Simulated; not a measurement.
## NaWO3: computed properties

The calculation used DFT PBE+U, scalar-relativistic, plane waves, PAW.

Cutoff 420 eV; k points 10×10×10 on the computed 5-atom cell (Γ-centred); Gaussian smearing, width 0.10 eV; U_eff W 6.20 eV on the d shells (Löwdin-orthogonalised atomic orbitals); no spin polarisation.

The structure is relaxed at this level of theory with its symmetry kept. Whether it is the stable form of this composition wasn't checked.

It takes space group Pm-3m (No. 221, cubic). Conventional cell: a = 3.916 Å, b = 3.916 Å, c = 3.916 Å, α = 90.00°, β = 90.00°, γ = 90.00°. Na (site symmetry m-3m) has 12 O at 2.77 Å as nearest neighbours. W (site symmetry m-3m) is surrounded by 6 O at 1.96 Å. O (site symmetry 4/mmm) is surrounded by 2 W at 1.96 Å.

| Property | Result |
| --- | --- |
| Volume per atom | 81.1 bohr³ |
| Kohn–Sham band gap | none (metal) |
| Density of states at the Fermi level | 1.03 states/eV per cell |
| Löwdin character within 0.5 eV of the Fermi level | W 5d 75 %, O 2p 22 % |
| Bulk modulus | 205 GPa |
| Its pressure derivative | 4.5 |
| Bader charges (e) | Na (1 in the cell) 0.90, W (1 in the cell) 2.78, O (3 in the cell) -1.23 |

Spin-orbit coupling is left out, which matters for the bands of heavy elements. Spin polarisation was left out, and a magnetic state may lie lower.

Symmetry holds off the tilts and polar distortions that many cubic perovskites undergo.

Wall times with 5 atoms in the input, where recorded: PBE+U single point (8 runs), 8.2 to 68 s each; PBE+U cell relaxation, 21 s. They ran on one thread (processor not recorded). The times give a sense of scale, and aren't a controlled comparison. The program was a development build.
